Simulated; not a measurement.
## Point defect: H interstitial in CdTe

Level of theory: DFT PBE, scalar-relativistic, plane waves, PAW. Settings: 420 eV cutoff, 2×2×2 k-mesh, shifted by half a step, Gaussian smearing of 0.01 eV, collinear spin in charge 0 alone.

Host crystal, relaxed:

```cif
data_structure
_symmetry_space_group_name_H-M 'P 1'
_symmetry_Int_Tables_number 1
_cell_length_a 4.6805
_cell_length_b 4.6805
_cell_length_c 4.6805
_cell_angle_alpha 60.000
_cell_angle_beta 60.000
_cell_angle_gamma 60.000
_cell_volume 72.51
loop_
_atom_site_label
_atom_site_type_symbol
_atom_site_fract_x
_atom_site_fract_y
_atom_site_fract_z
_atom_site_occupancy
Cd1 Cd 0.00000 0.00000 0.00000 1
Te1 Te 0.25000 0.25000 0.25000 1
```

Supercell of 32 atoms, rows in host cell vectors: -1 3 -1; 3 -1 -1; -1 -1 -1. Atoms relax at the host's cell from a start displaced at random by 0.06 Å near the defect, so other minima may exist. The cell is small, so energies carry finite-size errors of tenths of an eV. The host's Kohn–Sham gap is 0.58 eV. Atoms are taken from and returned to the elements' standard states. Charged cells are corrected for image charges with the computed static dielectric tensor (mean 12.6) and aligned with the host's potential at far atoms (alignment terms reach 0.10 eV; the program doubts the alignment in some charges, where it is up to 0.10 eV). No band-filling term is added, and the Fermi level counts from the host's valence band top.

Spin-orbit coupling is left out, which matters for the bands and energies of heavy elements.

Defect: H interstitial set at (0.500, 0.500, 0.500) of the host cell. In charges +1, 0, -1 some atom moved by up to 0.8 Å, so the relaxed defect can differ in kind from the start. Before relaxation its nearest neighbours are 4 Te at 2.87 Å, 6 Cd at 3.31 Å.

| charge | E_f at the valence band top (eV) | over the neutral state (eV) | moment (μB) | largest move (Å) | atoms near the site |
| --- | --- | --- | --- | --- | --- |
| +1 | 0.59 | -1.35 | 0.00 | 0.81 | 1 Te at 1.68 Å, 2 Cd at 3.09 Å, 1 Cd at 3.10 Å, 2 Te at 3.26 Å, 1 Te at 3.27 Å |
| 0 | 1.94 | 0.00 | 1.00 | 0.65 | 1 Te at 1.79 Å, 3 Cd at 3.13 Å, 2 Te at 3.16 Å, 1 Te at 3.17 Å |
| -1 | 3.28 | 1.34 | 0.00 | 0.76 | 1 Te at 1.84 Å |

Among the charges computed the stable one is +1 at the valence band top and stays so across the gap. In charge 0, -1 the extra carrier would gain by moving to a band edge of the host, so it isn't bound in the gap. Other sites of the defect weren't tried.

Cost: 4 runs of about 91 core-minutes in all, on Intel Xeon 6975P-C (Granite Rapids) (shared hosts).